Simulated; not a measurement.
Input and command of a plane-wave DFT calculation:

```yaml
crystal:
  lattice:
    - [2.655, -6.2425, 0.0]
    - [2.655, 6.2425, 0.0]
    - [0.0, 0.0, 4.65]
  atoms:
    - { symbol: Ba, position: [0.868, 0.132, 0.75] }
    - { symbol: Ba, position: [0.132, 0.868, 0.25] }
    - { symbol: Sn, position: [0.575, 0.425, 0.75] }
    - { symbol: Sn, position: [0.425, 0.575, 0.25] }
basis:
  ecutwfc: 500
kpoints:
  mp_grid: { grid: [10, 10, 10] }
hamiltonian:
  xc: r2scan
scf:
  occupations: { method: gaussian, width: 0.1 }
output:
  forces: true
  stress: true
  eigenvalues: true
  populations: true
```

```bash
dft run input.yaml --threads 1 --pin off --max-ram 2560MiB --backend cpu --events-out ev --progress --plain --runs-dir out
```

Processor: Arm Neoverse V1, 1 thread, on a host shared with other jobs.

Task: Estimate time, memory and problem size.

Result: About 2.1 min on 1 thread of Arm Neoverse V1, with other jobs on the host, peak memory 1.2 GiB. It solves 29 bands at 186 k points (the mesh reduced by symmetry) with about 3887 plane waves, in 8 SCF iterations.
